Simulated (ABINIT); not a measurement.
Input of an ABINIT 10.8.3 (patched build) run:

Contents of run.abi:

```
pp_dirpath "./"
pseudos "Co.GGA_PBE-JTH.xml, Mn.GGA_PBE-JTH.xml"

acell 2.8536 2.8536 2.8536 Angstrom
rprim
     1.0000000000     0.0000000000     0.0000000000
     0.0000000000     1.0000000000     0.0000000000
     0.0000000000     0.0000000000     1.0000000000
ntypat 2
znucl 27 25
natom 2
typat 1 2
xred
     0.5000000000     0.5000000000     0.5000000000
     0.0000000000     0.0000000000     0.0000000000

ecut 26.0
pawecutdg 48.0
pawxcdev 0

kptopt 1
ngkpt 9 9 9
nshiftk 1
shiftk 0.0 0.0 0.0

ixc 11

nband 22
occopt 3
tsmear 0.05 eV

nsppol 2
spinat
     0.0000000000     0.0000000000    -2.1500000000
     0.0000000000     0.0000000000     4.5700000000

nstep 100
tolvrs 1.0e-9

iomode 3
prtwf 0
prtden 0
prteig 0
prtebands 0
```

Potentials or basis: JTH PAW PBE v2.0.

Command:

```console
$ abinit run.abi > log 2>&1
```

Task: Estimate the site moments.

Result: Co -1.00; Mn +1.26 μB.

Task: Estimate the net moment.

Result: 0.32 μB per cell.

Caveat: the moment fell far below its start of 4.57 μB, so a state of higher moment may lie lower in energy.

Timing: the PBE single point behind this (2 atoms in its input) took 4.1 min of wall time on one thread of Arm Neoverse N1. The host was shared with other jobs, which can slow a run.
